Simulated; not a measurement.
## SbAs under changes of volume

One of the cells (25.347 Å³/atom); the others are scaled copies at fixed shape and fractional positions:

```
Sb As
1.0
     2.01275    1.16206    3.61233
    -2.01275    1.16206    3.61233
     0.00000   -2.32412    3.61233
Sb As
1 1
Direct
  0.50000 0.50000 0.50000
  0.00000 0.00000 0.00000
```

Measurements of this composition are mostly on another form, of space group No. 160.

- Program: an electronic-structure code
- Functional: PBE
- Potentials or basis: built-in PAW
- Cutoff: 420 eV (not typed: the program's choice for these potentials)
- k mesh: 8 × 8 × 8
- Occupations: fermi-dirac, width 0.05 eV
- Spin: no spin polarisation

```tsv
volume (Å³/atom)	energy over the lowest point (meV/atom)	pressure (GPa)
23.826	9.68	3.2
24.333	?	?
24.840	0.00	0.1
25.347	1.98	-1.2
25.854	7.83	-2.4
26.361	17.10	-3.4
26.868	29.42	-4.3
```

Q: What does the run at 24.333 Å³/atom give?

A: Energy over the lowest point 2.38 meV/atom; pressure 1.5 GPa.

Worked out: A Birch-Murnaghan fit of order 3 (a polynomial in V^(-2/3)) to the other rows has its minimum at 24.85 Å³/atom with B0 = V·E''(V) = 67 GPa and B' = 4.9 at fixed shape and positions, which overstates the stiffness. It gives 2.38 meV/atom at 24.333 Å³/atom, against the run's 2.38, and -dE/dV = 1.5 GPa, against 1.5.

Energies are extrapolated to zero smearing.

Timing: 7 timed runs behind this (PBE single point; inputs of 2 atoms) took 3 to 6 s of wall time each (median 4.1 s), on one thread of Intel Xeon at 2.3 GHz. Launch command: `dft run input.yaml --threads 1 --pin off --max-ram 3584MiB --backend cpu --events-out ev --progress --plain --runs-dir out`. The hosts were shared, so the times are rough. The program was a development build.
